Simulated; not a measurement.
## Calculated Br-81 NMR of the central transition for Hg3Te2Br2

Cell: a Materials Project structure (computed, not necessarily an observed phase), atoms as given.

Space group I2_13 (No. 199); a = 9.7544 Å.

```
site  Wyckoff  site symmetry       x       y       z
  Hg      12b            2..  0.0000  0.7500  0.1929
  Te       8a            .3.  0.2253  0.7253  0.7747
  Br       8a            .3.  0.9878  0.4878  0.0122
```

One atom of each set is listed; the run and its k-mesh use a cell of 14 atoms with edges of 8.45, 8.45, 8.45 Å.

Computed with an electronic-structure code: DFT, PBE, plane waves and PAW, scalar-relativistic, 420 eV cutoff, Γ-centred 4×4×4 k-points, Fermi–Dirac smearing 0.02 eV.

Br-81 has I = 3/2 and Q = 257.9 mb (Pyykkö 2018); at 23.5 T its Larmor frequency is ν₀ = 271.2 MHz. Only the quadrupole interaction is simulated: positions count from each site's isotropic chemical shift, and shift anisotropy, dipolar and J coupling are left out.

Simulated pattern of one Br site (static powder, Gaussian broadening 70 kHz):

| offset (kHz) | height |
| --- | --- |
| -1390.2 | 1 |
| -1293.7 | 85 |
| -1197.1 | 100 |
| -1100.5 | 63 |
| -1004.0 | 51 |
| -907.4 | 44 |
| -810.8 | 40 |
| -714.3 | 38 |
| -617.7 | 36 |
| -521.1 | 35 |
| -424.6 | 33 |
| -328.0 | 33 |
| -231.4 | 33 |
| -134.9 | 32 |
| -38.3 | 32 |
| 58.3 | 26 |
| 154.8 | 27 |
| 251.4 | 29 |
| 348.0 | 31 |
| 444.5 | 36 |
| 541.1 | 44 |
| 637.7 | 71 |
| 734.2 | 60 |
| 830.8 | 1 |

**Question.** Which |C_Q| and η does the pattern imply?

**Answer.** The pattern spans 1998 kHz before broadening and its centre of gravity is at -384 kHz, which fixes P_Q; the places of the horns and steps fix η. That gives P_Q = 64.5 MHz, |C_Q| = 64.5 MHz and η = 0.00. The sign of C_Q can't be read from the pattern.

An axis of threefold or higher order runs through Br, so V_zz lies along it and η is zero.

Without spin–orbit coupling the gradients at and beside Hg can be off by some per cent, at some sites by more.

Hardware: 1 thread of Arm Neoverse V2 (aarch64; 8 cores open to the job, memory cap 2.5 GiB, no GPU), a shared host with a load of 0.5 a core. Wall time 55 s, CPU time 55 s, peak memory 0.88 GiB.
